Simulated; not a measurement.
# Cs2PdI2Br4: one candidate structure, part 2 of 2

Where does Cs2PdI2Br4 go from the start given, structure reported for this formula (I4/mmm, No. 139)?

DFT PBE, scalar-relativistic, plane waves, PAW.

## (4) The relaxation

input.yaml

```yaml
crystal:
  lattice:
    - [-4.3030561226, 4.3030561226, 4.5905104679]
    - [4.3030561226, -4.3030561226, 4.5905104679]
    - [4.3030561226, 4.3030561226, -4.5905104679]
  atoms:
    - { symbol: Cs, position: [0.75, 0.25, 0.5] }
    - { symbol: Cs, position: [0.25, 0.75, 0.5] }
    - { symbol: Pd, position: [0.0, 0.0, 0.0] }
    - { symbol: I, position: [0.3431574282, 0.3431574282, 0.0] }
    - { symbol: I, position: [0.6568425718, 0.6568425718, 0.0] }
    - { symbol: Br, position: [0.2033381151, 0.2033381151, 0.4066762303] }
    - { symbol: Br, position: [0.2033381151, 0.7966618849, 0.0] }
    - { symbol: Br, position: [0.7966618849, 0.7966618849, 0.5933237697] }
    - { symbol: Br, position: [0.7966618849, 0.2033381151, 0.0] }
basis:
  ecutwfc: 420
kpoints:
  mp_grid: { grid: [6, 6, 6] }
hamiltonian:
  xc: pbe
scf:
  occupations: { method: gaussian, width: 0.02 }
output:
  forces: true
  stress: true
  eigenvalues: true
relax:
  adjacent_minimum: "off"
  f_tol: 0.01
  max_steps: 80
  cell: { stress_tol: 0.05 }
```

On the command line:

```
$ dft run input.yaml --threads 1 --pin off --max-ram 2560MiB --backend cpu --events-out ev --progress --plain --runs-dir out
```

Output:

```text
Warning: RAYON_NUM_THREADS=1 ignored (pool sized by the plan → 1); use --threads N
Engine: dft, aarch64-unknown-linux-gnu
Pseudopotentials: kind: paw
Pseudopotential: Cs, paw, valence charge 9, recommended cutoff 420 eV (normal), Cs.paw
Pseudopotential: Pd, paw, valence charge 18, recommended cutoff 420 eV (normal), Pd.paw
Pseudopotential: I, paw, valence charge 17, recommended cutoff 420 eV (normal), I.paw
Pseudopotential: Br, paw, valence charge 7, recommended cutoff 420 eV (normal), Br.paw
Functional definition: PBE
  parameter kappa = 0.804
  parameter beta = 0.06672455060314922
  exchange = pbe_x(kappa = kappa, mu = beta*pi^2/3)
  correlation = pbe_c(beta = beta)
Crystal: 9 atoms, lattice volume = 339.997 Å³
Basis set: ecut = 420 eV, 6651 PW (Γ), exchange–correlation on 108×108×108 points (8 copies of the dense FFT grid, shifted against one another)
Bands: 59, of which v1, the nominal top of the filled ones, is band 49 counted from 1 (48 counted from 0)
Symmetry: 16 space group operations
Space group: I4/mmm (ITA 139), of the structure as read, at distance tolerance 7.0e-5 Å
k-points: 30 of 216
Non-local potential: Cs, projectors of the file, l = 0: 3, l = 1: 2, l = 2: 2, l = 3: 2
Non-local potential: Pd, projectors of the file, l = 0: 2, l = 1: 2, l = 2: 2, l = 3: 1
Non-local potential: I, projectors of the file, l = 0: 2, l = 1: 2, l = 2: 2, l = 3: 2
Non-local potential: Br, projectors of the file, l = 0: 2, l = 1: 2, l = 2: 2
PAW form: soft (Blöchl's): semilocal exchange-correlation on the pseudo side does not see the compensation charge
PAW one-centre angular grid: Cs, 194 points (default); XC on 64 Gauss nodes
PAW one-centre angular grid: Pd, 590 points (default); XC on 64 Gauss nodes
PAW one-centre angular grid: I, 590 points (default); XC on 64 Gauss nodes
PAW one-centre angular grid: Br, 110 points (default); XC on 64 Gauss nodes
Initial density: superposition of atomic densities (neutral atoms: chi_scale 0, normalization atom), corrected by the library's trained network
Initial wavefunctions: pseudopotential atomic-orbital guess
Functional: x = pbe(κ = 0.804, μ = 0.2195149727645171), c = pbe(β = 0.06672455060314922)
SCF iter   1: F=—  HF=-44481.594960 eV  |F-HF|=—  |Δ(HF+E_count)|=         —  Δρ=1.92e-3  dr2=1.43e-2  ethr=1.77e-3  ⟨swp⟩=11.0  Hψ=9222  notcnv=0  defer=2
preconditioner: auto → Resta (q_TF=auto, 2.217 Å⁻¹)  ε∞=3.7  [insulator: Δε(μ)=0.655 eV  Ē_g=9.940 eV  σ=0.020 eV  W_gap=1.00  n_scr=62 (ndim 8)  ℏωp=16.4 eV  f_vac=0.047  D(μ)=0.00/eV (n_scr^D=0)  ε∞_Penn≈3.7]
SCF iter   2: F=—  HF=-44481.599531 eV  |F-HF|=—  |Δ(HF+E_count)|=   4.57e-3  Δρ=1.53e-3  dr2=9.63e-3  ethr=1.46e-5  ⟨swp⟩=3.3  Hψ=4355  notcnv=0  defer=141
SCF iter   3: F=—  HF=-44481.598318 eV  |F-HF|=—  |Δ(HF+E_count)|=   1.21e-3  Δρ=5.81e-4  dr2=4.82e-4  ethr=9.83e-6  ⟨swp⟩=2.0  Hψ=2326  notcnv=0  defer=141
SCF iter   4: F=—  HF=-44481.598619 eV  |F-HF|=—  |Δ(HF+E_count)|=   3.01e-4  Δρ=1.12e-4  dr2=4.09e-5  ethr=4.92e-7  ⟨swp⟩=2.0  Hψ=3064  notcnv=0  defer=141
SCF iter   5: F=—  HF=-44481.598562 eV  |F-HF|=—  |Δ(HF+E_count)|=   5.69e-5  Δρ=4.97e-5  dr2=8.34e-6  ethr=4.18e-8  ⟨swp⟩=2.0  Hψ=2106  notcnv=0  defer=141
SCF iter   6: F=—  HF=-44481.598573 eV  |F-HF|=—  |Δ(HF+E_count)|=   1.04e-5  Δρ=8.79e-6  dr2=5.16e-7  ethr=8.51e-9  ⟨swp⟩=2.0  Hψ=2619  notcnv=0  defer=141
SCF iter   7: F=-44481.598573 eV  HF=-44481.598573 eV  |F-HF|=2.28e-8  |Δ(HF+E_count)|=   2.37e-7  Δρ=3.46e-6  dr2=7.35e-8  ethr=1.02e-10  ⟨swp⟩=14.2  Hψ=9208  notcnv=0
SCF 1 converged in 7 iterations: F = -44481.598573 eV  dr2 = 7.35e-8
relax step   1: F+E_penalty+E_count = -44481.59857284 eV  Δ(F+E_penalty+E_count) = +0.000e0 eV  max|allowed force component| = 1.976e-2 eV/Å  Δτ_max = 0.0000 Å  P = +0.154 GPa  Ω = 339.997 Å³  (7 SCF iters, dr2 threshold 1.00e-7 eV, accepted)
Crystal: 9 atoms, lattice volume = 343.112 Å³
Basis set: ecut = 420 eV, 6715 PW (Γ), exchange–correlation on 108×108×108 points (8 copies of the dense FFT grid, shifted against one another)
Initial density: handed on by an earlier stage of this run
Initial wavefunctions: those handed on with the density
iter 1 solved again at ethr=2.36e-6 eV; its pass at ethr=3.10e-3 eV (dr2=2.32e-3 eV) is discarded
SCF iter   1: F=—  HF=-44481.604859 eV  |F-HF|=—  |Δ(HF+E_count)|=         —  Δρ=7.49e-4  dr2=2.28e-3  ethr=2.36e-6  ⟨swp⟩=4.4  Hψ=9212  notcnv=0  defer=2
preconditioner: auto → Resta (q_TF=auto, 2.214 Å⁻¹)  ε∞=3.7  [insulator: Δε(μ)=0.670 eV  Ē_g=9.934 eV  σ=0.020 eV  W_gap=1.00  n_scr=62 (ndim 8)  ℏωp=16.3 eV  f_vac=0.048  D(μ)=0.00/eV (n_scr^D=0)  ε∞_Penn≈3.7]
SCF iter   2: F=—  HF=-44481.604329 eV  |F-HF|=—  |Δ(HF+E_count)|=   5.30e-4  Δρ=4.07e-4  dr2=7.42e-4  ethr=2.33e-6  ⟨swp⟩=2.0  Hψ=1925  notcnv=0  defer=1
SCF iter   3: F=—  HF=-44481.604223 eV  |F-HF|=—  |Δ(HF+E_count)|=   1.06e-4  Δρ=4.00e-4  dr2=8.25e-4  ethr=7.57e-7  ⟨swp⟩=2.3  Hψ=2452  notcnv=0  defer=1
SCF iter   4: F=—  HF=-44481.604106 eV  |F-HF|=—  |Δ(HF+E_count)|=   1.17e-4  Δρ=8.24e-5  dr2=4.74e-5  ethr=7.57e-7  ⟨swp⟩=2.1  Hψ=2377  notcnv=0  defer=1
SCF iter   5: F=—  HF=-44481.604008 eV  |F-HF|=—  |Δ(HF+E_count)|=   9.79e-5  Δρ=1.74e-5  dr2=3.24e-6  ethr=4.83e-8  ⟨swp⟩=2.8  Hψ=2724  notcnv=0  defer=1
SCF iter   6: F=—  HF=-44481.604008 eV  |F-HF|=—  |Δ(HF+E_count)|=   7.36e-8  Δρ=6.00e-6  dr2=1.78e-7  ethr=3.30e-9  ⟨swp⟩=2.1  Hψ=2602  notcnv=0  defer=1
SCF iter   7: F=-44481.604008 eV  HF=-44481.604008 eV  |F-HF|=5.82e-10  |Δ(HF+E_count)|=   1.20e-7  Δρ=1.67e-6  dr2=1.32e-8  ethr=1.67e-10  ⟨swp⟩=12.1  Hψ=9557  notcnv=0
SCF 2 converged in 7 iterations: F = -44481.604008 eV  dr2 = 1.32e-8
relax step   2: F+E_penalty+E_count = -44481.60400839 eV  Δ(F+E_penalty+E_count) = -5.436e-3 eV  max|allowed force component| = 1.075e-2 eV/Å  Δτ_max = 0.0163 Å  P = +0.114 GPa  Ω = 343.112 Å³  energy of the carried Pulay correction = -2.376e-4 eV  (7 SCF iters, dr2 threshold 1.64e-7 eV, accepted)
Crystal: 9 atoms, lattice volume = 345.965 Å³
Basis set: ecut = 420 eV, 6755 PW (Γ), exchange–correlation on 108×108×108 points (8 copies of the dense FFT grid, shifted against one another)
iter 1 solved again at ethr=1.45e-6 eV; its pass at ethr=3.10e-3 eV (dr2=1.42e-3 eV) is discarded
SCF iter   1: F=—  HF=-44481.606057 eV  |F-HF|=—  |Δ(HF+E_count)|=         —  Δρ=5.18e-4  dr2=1.47e-3  ethr=1.45e-6  ⟨swp⟩=4.0  Hψ=9060  notcnv=0  defer=2
preconditioner: auto → Resta (q_TF=auto, 2.211 Å⁻¹)  ε∞=3.7  [insulator: Δε(μ)=0.693 eV  Ē_g=9.916 eV  σ=0.020 eV  W_gap=1.00  n_scr=62 (ndim 8)  ℏωp=16.2 eV  f_vac=0.051  D(μ)=0.00/eV (n_scr^D=0)  ε∞_Penn≈3.7]
SCF iter   2: F=—  HF=-44481.605714 eV  |F-HF|=—  |Δ(HF+E_count)|=   3.43e-4  Δρ=2.92e-4  dr2=4.77e-4  ethr=1.45e-6  ⟨swp⟩=2.2  Hψ=1939  notcnv=0  defer=1
SCF iter   3: F=—  HF=-44481.605653 eV  |F-HF|=—  |Δ(HF+E_count)|=   6.12e-5  Δρ=3.39e-4  dr2=6.31e-4  ethr=4.86e-7  ⟨swp⟩=2.5  Hψ=3298  notcnv=0  defer=1
SCF iter   4: F=—  HF=-44481.605554 eV  |F-HF|=—  |Δ(HF+E_count)|=   9.94e-5  Δρ=6.49e-5  dr2=2.99e-5  ethr=4.86e-7  ⟨swp⟩=2.1  Hψ=2376  notcnv=0
SCF iter   5: F=—  HF=-44481.605463 eV  |F-HF|=—  |Δ(HF+E_count)|=   9.12e-5  Δρ=1.77e-5  dr2=2.30e-6  ethr=3.06e-8  ⟨swp⟩=2.4  Hψ=2651  notcnv=0
SCF iter   6: F=—  HF=-44481.605463 eV  |F-HF|=—  |Δ(HF+E_count)|=   6.66e-8  Δρ=5.07e-6  dr2=1.24e-7  ethr=2.35e-9  ⟨swp⟩=2.0  Hψ=2785  notcnv=0
SCF iter   7: F=-44481.605463 eV  HF=-44481.605463 eV  |F-HF|=3.52e-9  |Δ(HF+E_count)|=   7.40e-8  Δρ=1.32e-6  dr2=7.57e-9  ethr=8.00e-11  ⟨swp⟩=12.1  Hψ=9454  notcnv=0
SCF 3 converged in 7 iterations: F = -44481.605463 eV  dr2 = 7.57e-9
relax step   3: F+E_penalty+E_count = -44481.60546264 eV  Δ(F+E_penalty+E_count) = -1.454e-3 eV  max|allowed force component| = 1.921e-3 eV/Å  Δτ_max = 0.0090 Å  P = +0.014 GPa  Ω = 345.965 Å³  energy of the carried Pulay correction = -4.533e-4 eV  (7 SCF iters, dr2 threshold 7.84e-8 eV, accepted)
Initial wavefunctions: pseudopotential atomic-orbital guess (no wavefunctions were taken with the density)
iter 1 solved again at ethr=8.41e-7 eV; its pass at ethr=3.10e-3 eV (dr2=8.24e-4 eV) is discarded
SCF iter   1: F=—  HF=-44481.596653 eV  |F-HF|=—  |Δ(HF+E_count)|=         —  Δρ=2.50e-4  dr2=5.53e-6  ethr=8.41e-7  ⟨swp⟩=4.5  Hψ=14127  notcnv=0
preconditioner: auto → Resta (q_TF=auto, 2.211 Å⁻¹)  ε∞=3.7  [insulator: Δε(μ)=0.701 eV  Ē_g=9.912 eV  σ=0.020 eV  W_gap=1.00  n_scr=62 (ndim 8)  ℏωp=16.2 eV  f_vac=0.051  D(μ)=0.00/eV (n_scr^D=0)  ε∞_Penn≈3.7]
SCF iter   2: F=—  HF=-44481.603561 eV  |F-HF|=—  |Δ(HF+E_count)|=   6.91e-3  Δρ=1.26e-4  dr2=1.22e-6  ethr=5.65e-9  ⟨swp⟩=2.5  Hψ=2857  notcnv=0
SCF iter   3: F=—  HF=-44481.605877 eV  |F-HF|=—  |Δ(HF+E_count)|=   2.32e-3  Δρ=1.80e-5  dr2=1.82e-7  ethr=1.24e-9  ⟨swp⟩=2.0  Hψ=2820  notcnv=0
SCF iter   4: F=—  HF=-44481.605919 eV  |F-HF|=—  |Δ(HF+E_count)|=   4.17e-5  Δρ=8.39e-6  dr2=3.38e-7  ethr=1.86e-10  ⟨swp⟩=2.0  Hψ=3240  notcnv=0
SCF iter   5: F=—  HF=-44481.605920 eV  |F-HF|=—  |Δ(HF+E_count)|=   1.06e-6  Δρ=1.11e-6  dr2=4.53e-9  ethr=1.86e-10  ⟨swp⟩=2.0  Hψ=3180  notcnv=0
SCF iter   6: F=—  HF=-44481.605920 eV  |F-HF|=—  |Δ(HF+E_count)|=   8.02e-8  Δρ=2.20e-7  dr2=3.73e-10  ethr=4.62e-12  ⟨swp⟩=2.0  Hψ=2615  notcnv=0
SCF iter   7: F=-44481.605920 eV  HF=-44481.605920 eV  |F-HF|=4.37e-11  |Δ(HF+E_count)|=  5.09e-10  Δρ=7.85e-8  dr2=3.14e-11  ethr=1.00e-12  ⟨swp⟩=7.4  Hψ=7958  notcnv=0
SCF 4 converged in 7 iterations: F = -44481.605920 eV  dr2 = 3.14e-11
relax step   4: F+E_penalty+E_count = -44481.60592025 eV  Δ(F+E_penalty+E_count) = -4.576e-4 eV  max|allowed force component| = 1.854e-3 eV/Å  Δτ_max = 0.0000 Å  P = +0.012 GPa  Ω = 345.965 Å³  stress off target by 1.53e-2 GPa  SCF on the basis re-selected at this cell (its energy is not comparable with the rows above)  (7 SCF iters)
basis re-selected at this cell: Δ(F+E_penalty+E_count) = -4.576e-4 eV, ΔP = -0.001 GPa vs the last step (what re-selecting the basis moved, of the pressure what is left beyond the Pulay correction that the steps carried, after the strain that the cell walked since its last selection, with what the two solves' SCF thresholds leave and, on support functions, any second-order correction that the steps lacked; it is no measure of the basis error at this ecutwfc). This SCF's stress stands 1.53e-2 GPa from its target on what of the cell is left free (relax.cell.stress_tol is 5.00e-2 GPa) and its largest allowed force component is 1.85e-3 eV/Å (relax.f_tol is 1.00e-2 eV/Å): within both
SCF converged after 7 iterations
Free energy (F): -44481.605920 eV
Harris-Foulkes:  -44481.605920 eV  (|F-HF|=4.37e-11)
Internal energy: -44481.605920 eV  (E = F + TS)
E sigma→0 (E₀):  -44481.605920 eV
Fermi energy:    4.103549 eV
--- Per-component energies (eV) ---
  E_band       = -1383.683478
  E_kinetic    = 1705.296355
  E_local      = -10523.667588  (includes V_loc(G=0)·N_el)
  E_nonlocal   = 375.034025
  E_hartree    = 4719.458568
  E_xc         = -1829.414596
  E_vxc        = -1133.193929  (∫ρ·V_xc dr)
  E_paw        = -32500.445694  (= ΣΔE_a)
  E_vpaw       = -1246.069627  (= ΣTr[D̂ρ^β])
  E_aug_tail   = 0.000193  (compensation charges beyond the density's cutoff)
  E_ewald      = -6427.867184
  E_smearing   = -0.000000  (= −TS)
  E_closure    = -0.000000  (closes the sum)
  Σ components = -44481.605920   (vs F -44481.605920, Δ=0.00e0)
--- Forces (eV/Å), atoms counted from 1 ---
  atom   1  Cs     0.00000000     0.00000000     0.00000000
  atom   2  Cs    -0.00000000     0.00000000     0.00000000
  atom   3  Pd     0.00000000    -0.00000000     0.00000000
  atom   4  I     -0.00000000     0.00000000    -0.00141130
  atom   5  I      0.00000000     0.00000000     0.00141130
  atom   6  Br     0.00185417     0.00185417     0.00000000
  atom   7  Br    -0.00185417     0.00185417    -0.00000000
  atom   8  Br    -0.00185417    -0.00185417     0.00000000
  atom   9  Br     0.00185417    -0.00185417    -0.00000000
  max |Σ_I F_I| component: 1.08e-17 eV/Å
--- Stress (GPa, compression-positive) ---
        0.015302       0.000000       0.000000
        0.000000       0.015302       0.000000
        0.000000      -0.000000       0.005904
  P = ⅓ Tr σ = 0.0122 GPa (0.122 kbar)
--- Band table (eV; the first three rows and the last of 30) ---
  k-point 0: bands = ["-80.1898", "-46.0865", "-46.0865", "-45.5618", "-40.6977", "-40.6437", "-40.5743", "-40.5743", "-40.5603", "-40.5603", "-40.2588", "-40.2581", "-40.2577", "-40.2570", "-16.6155", "-16.5915", "-10.2124", "-9.8409", "-9.8409", "-9.7787", "-8.5590", "-7.1660", "-3.7276", "-3.4586", "-3.4586", "-3.4305", "-3.4305", "-3.3241", "-0.5424", "-0.2466", "0.1782", "0.4361", "0.8462", "0.8462", "0.9872", "0.9872", "1.9004", "2.3930", "2.3930", "2.7372", "2.9108", "2.9108", "2.9432", "2.9432", "3.0425", "3.1153", "3.3773", "3.7528", "3.7528", "4.6988", "5.1663", "7.7917", "8.7110", "9.2129", "9.2999", "9.3668", "9.3668", "9.3808", "9.8882"]
  k-point 1: bands = ["-80.1898", "-46.0865", "-46.0865", "-45.5618", "-40.6977", "-40.6437", "-40.5743", "-40.5743", "-40.5603", "-40.5603", "-40.2588", "-40.2582", "-40.2577", "-40.2570", "-16.6152", "-16.5917", "-10.2062", "-9.8488", "-9.8420", "-9.7793", "-8.5630", "-7.1681", "-3.7130", "-3.4578", "-3.4414", "-3.4254", "-3.4160", "-3.3221", "-0.5134", "-0.2747", "0.1235", "0.4235", "0.8496", "0.9558", "1.0308", "1.0844", "1.8751", "2.3113", "2.3382", "2.6223", "2.6229", "2.8801", "2.9540", "3.0243", "3.0949", "3.1123", "3.3923", "3.6071", "3.7500", "4.6793", "5.2334", "8.0686", "8.7755", "9.1572", "9.2621", "9.5281", "9.6823", "9.8634", "10.0114"]
  k-point 2: bands = ["-80.1898", "-46.0865", "-46.0865", "-45.5618", "-40.6977", "-40.6437", "-40.5743", "-40.5743", "-40.5603", "-40.5603", "-40.2588", "-40.2582", "-40.2577", "-40.2570", "-16.6146", "-16.5919", "-10.1952", "-9.8584", "-9.8443", "-9.7846", "-8.5721", "-7.1721", "-3.6824", "-3.4573", "-3.4150", "-3.4072", "-3.3865", "-3.3184", "-0.4353", "-0.2775", "0.0939", "0.3977", "0.8569", "0.8914", "1.1241", "1.3135", "1.8335", "1.8795", "2.2430", "2.5496", "2.5817", "2.8234", "2.9464", "3.0006", "3.1084", "3.2884", "3.3440", "3.3662", "3.7447", "4.6242", "5.1717", "8.5703", "9.0241", "9.4975", "9.5083", "9.6906", "10.0668", "10.2448", "10.4066"]
  k-point 29: bands = ["-80.1898", "-46.0865", "-46.0865", "-45.5618", "-40.6977", "-40.6437", "-40.5743", "-40.5743", "-40.5603", "-40.5603", "-40.2588", "-40.2582", "-40.2577", "-40.2570", "-16.6131", "-16.5926", "-10.1821", "-9.8723", "-9.8723", "-9.7567", "-8.6068", "-7.1739", "-3.6247", "-3.3975", "-3.3975", "-3.3783", "-3.3783", "-3.3084", "-0.2379", "-0.1722", "-0.0733", "0.2675", "1.0887", "1.0887", "1.1720", "1.1720", "1.5877", "2.0978", "2.0978", "2.2311", "2.6450", "2.6450", "2.8016", "3.0244", "3.1034", "3.1034", "3.2453", "3.4579", "3.4579", "4.4539", "5.1445", "8.8172", "9.1173", "9.9975", "10.0266", "10.1290", "10.3714", "10.3714", "10.5557"]
--- Relaxed structure (3 steps of the walk, 3 accepted, 1 SCFs on fresh bases) ---
  F+E_penalty+E_count = -44481.60592025 eV   max|allowed force component| = 1.854e-3 eV/Å   (the final SCF, on the basis selected at the relaxed cell)
  cell:  # Å, volume = 345.9654 Å³
    - [-4.347945437881405, 4.347945437881405, 4.5751406752874715]
    - [4.347945437881405, -4.347945437881405, 4.5751406752874715]
    - [4.347945437881405, 4.347945437881405, -4.5751406752874715]
  atoms:
    - { symbol: Cs, position: [0.7499999999999999, 0.25, 0.49999999999999994] }
    - { symbol: Cs, position: [0.25, 0.7499999999999999, 0.49999999999999994] }
    - { symbol: Pd, position: [5.922648778908182e-20, -7.963102839537401e-21, 2.239653020953983e-20] }
    - { symbol: I, position: [0.34297227052795326, 0.34297227052795326, 2.2396530209539798e-20] }
    - { symbol: I, position: [0.6570277294720465, 0.6570277294720465, 2.2396530209539792e-20] }
    - { symbol: Br, position: [0.2012657495531473, 0.2012657495531473, 0.4025314991062946] }
    - { symbol: Br, position: [0.2012657495531472, 0.7987342504468526, 0.0] }
    - { symbol: Br, position: [0.7987342504468526, 0.7987342504468526, 0.5974685008937054] }
    - { symbol: Br, position: [0.7987342504468526, 0.2012657495531472, 0.0] }
```

It took 3.8 min on 1 thread of Arm Neoverse V1, shared host; peak memory 0.84 GiB.

The steps of the relaxation:

```csv
step,energy from step 1 (eV/cell),largest force component (eV/Å),pressure (GPa),volume (Å³)
1,0.0000,0.0198,0.15,340.00
2,-0.0054,0.0107,0.11,343.11
3,-0.0069,0.0019,0.01,345.97
4,-0.0073,0.0019,0.01,345.97
```

Step 1 is the start. Step 4 repeats the geometry before it on a plane-wave basis chosen anew for that cell, so its energy need not be comparable with the rows above.

Lengths and angles in the start's conventional setting:

|  | before | after | change |
| --- | --- | --- | --- |
| a (Å) | 8.606 | 8.696 | +1.0 % |
| b (Å) | 8.606 | 8.696 | +1.0 % |
| c (Å) | 9.181 | 9.150 | -0.3 % |
| volume (Å³/atom) | 37.78 | 38.44 | +1.8 % |
| shortest distance (Å) | 2.475 | 2.475 | 0.0 % |
| space group (0.01 Å) | I4/mmm | I4/mmm | same |

The run keeps the 16 symmetry operations of the start, so it could not have lowered the symmetry.

## (5) Changing settings: ecutrho_ratio 9, occupations.method fermi_dirac, occupations.width 0.1, scf.algorithm density_mixing

input.yaml

```yaml
crystal:
  lattice:
    - [-4.3479454379, 4.3479454379, 4.5751406753]
    - [4.3479454379, -4.3479454379, 4.5751406753]
    - [4.3479454379, 4.3479454379, -4.5751406753]
  atoms:
    - { symbol: Cs, position: [0.75, 0.25, 0.5] }
    - { symbol: Cs, position: [0.25, 0.75, 0.5] }
    - { symbol: Pd, position: [0.0, 0.0, 0.0] }
    - { symbol: I, position: [0.3429722705, 0.3429722705, 0.0] }
    - { symbol: I, position: [0.6570277295, 0.6570277295, 0.0] }
    - { symbol: Br, position: [0.2012657496, 0.2012657496, 0.4025314991] }
    - { symbol: Br, position: [0.2012657496, 0.7987342504, 0.0] }
    - { symbol: Br, position: [0.7987342504, 0.7987342504, 0.5974685009] }
    - { symbol: Br, position: [0.7987342504, 0.2012657496, 0.0] }
basis:
  ecutwfc: 420
  ecutrho_ratio: 9
kpoints:
  mp_grid: { grid: [6, 6, 6] }
hamiltonian:
  xc: pbe
scf:
  occupations: { method: fermi_dirac, width: 0.1 }
  algorithm: density_mixing
output:
  forces: true
  eigenvalues: true
  stress: true
```

On the command line:

```
$ dft run input.yaml --threads 1 --pin off --max-ram 2560MiB --backend cpu --events-out ev --progress --plain --runs-dir out
```

Output, cut to the lines that bear on the results:

```text
Warning: RAYON_NUM_THREADS=1 ignored (pool sized by the plan → 1); use --threads N
[...]
[... 6 set-up lines as earlier in the session ...]
[...]
Crystal: 9 atoms, lattice volume = 345.965 Å³
Basis set: ecut = 420 eV, 6755 PW (Γ), exchange–correlation on 160×160×160 points (8 copies of the dense FFT grid, shifted against one another)
Bands: 59, of which v1, the nominal top of the filled ones, is band 49 counted from 1 (48 counted from 0)
[... 1 set-up line as earlier in the session ...]
[...]
SCF converged after 7 iterations
Free energy (F): -44481.607336 eV
[...]
E sigma→0 (E₀):  -44481.603140 eV
Entropy (-TS):   -0.008393 eV (-0.933 meV/atom)
Fermi energy:    4.191617 eV
[...]
--- Forces (eV/Å), atoms counted from 1 ---
  atom   1  Cs     0.00000000     0.00000000     0.00000000
  atom   2  Cs     0.00000000    -0.00000000     0.00000000
  atom   3  Pd    -0.00000000     0.00000000    -0.00000000
  atom   4  I      0.00000000     0.00000000    -0.01609085
  atom   5  I     -0.00000000    -0.00000000     0.01609085
  atom   6  Br     0.00256333     0.00256333     0.00000000
  atom   7  Br    -0.00256333     0.00256333     0.00000000
  atom   8  Br    -0.00256333    -0.00256333     0.00000000
[...]
--- Stress (GPa, compression-positive) ---
        0.013681       0.000000      -0.000000
        0.000000       0.013681      -0.000000
        0.000000       0.000000       0.022460
  P = ⅓ Tr σ = 0.0166 GPa (0.166 kbar)
--- Band table (eV; the first three rows and the last of 30) ---
[...]
```

Wall time 52 s (1 thread of Arm Neoverse V1, shared host); peak memory 1.2 GiB.

| run | ending | energy change | pressure (GPa) | gap (eV) | force (eV/Å) | cycles | time |
| --- | --- | --- | --- | --- | --- | --- | --- |
| step 4 | converged | 0 | 0.0 | 0.70 | 0.00 | - | 3.8 min |
| variant | converged | +0.3 meV/atom (σ→0) | 0.0 | 0.70 | 0.02 | 7 | 52 s |

Changing the numerical grids, smearing and solver hardly moves the energy: +0.3 meV/atom.

## (6) Results

The summary covers parts 1 to 2. Changes of volume or cell count from the first structure of part 1.

Formation energies count from the elements, computed with the same settings in runs not shown here.

```
                          quantity                                                                      value
               cell (conventional)  a = 8.696 Å, b = 8.696 Å, c = 9.150 Å, α = 90.00°, β = 90.00°, γ = 90.00°
                       space group                                                           I4/mmm (No. 139)
                            volume                                                              38.44 Å³/atom
                   gap on the mesh                                                                    0.70 eV
formation energy from the elements                                                             -0.965 eV/atom
```

The space group stayed I4/mmm, and from the first guess the volume went from 36.38 to 38.44 Å³/atom. With -0.96 eV/atom it lies under the elements, which doesn't yet make it stable against other compounds of them. These runs have no spin-orbit coupling; with I it would split and shift bands.

The gaps are Kohn-Sham values of a semilocal functional, not quasiparticle or optical gaps. Such gaps usually fall short of the measured ones; spin-orbit coupling, left out here, narrows gaps with I, so the two errors partly cancel.
